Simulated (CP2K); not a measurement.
Crystal: Ni.

```
Ni
1.0
     2.45730    0.00000    0.00000
     1.22865    2.12808    0.00000
     1.22865    0.70936    2.00638
Ni
1
Direct
  0.00000 0.00000 0.00000
```

Base run:

```yaml
Program: CP2K 2026.2
Functional: AM05
Potentials_or_basis: GTH_POTENTIALS Ni GTH-PBE-q18; TZVP-MOLOPT-SR-GTH basis
Density_cutoff: 13606 eV
k_mesh: 13 × 13 × 13
Occupations: fermi-dirac, width 0.05 eV
Spin: collinear spin, ferromagnetic start
Starting_moments: "[1.0] μB"
```

Its results: pressure -3.2 GPa; site moments Ni +0.64 μB.

Task: After a change of settings the same cell gave: pressure -2.0 GPa; site moments Ni +0.64 μB. Which change was it?
A. functional from AM05 to PBEsol
B. functional from AM05 to LDA
C. functional from AM05 to HLE17
D. functional from AM05 to revPBE

Result: A.

Caveats: the potentials were made for another functional, which shifts forces and pressure; the basis of atomic orbitals isn't converged, which shifts pressures, moduli and gaps.

Runs at the PBE level aren't shown here.

Run times: 6 timed runs behind this took 2.8 to 6.4 min of wall time each (median 3.7 min), on one thread of Arm Neoverse V2. Launch command: `OMP_NUM_THREADS=1 cp2k.psmp -i ni_charges.inp -o ni_charges.out`. The hosts were shared with other jobs, which can slow a run.
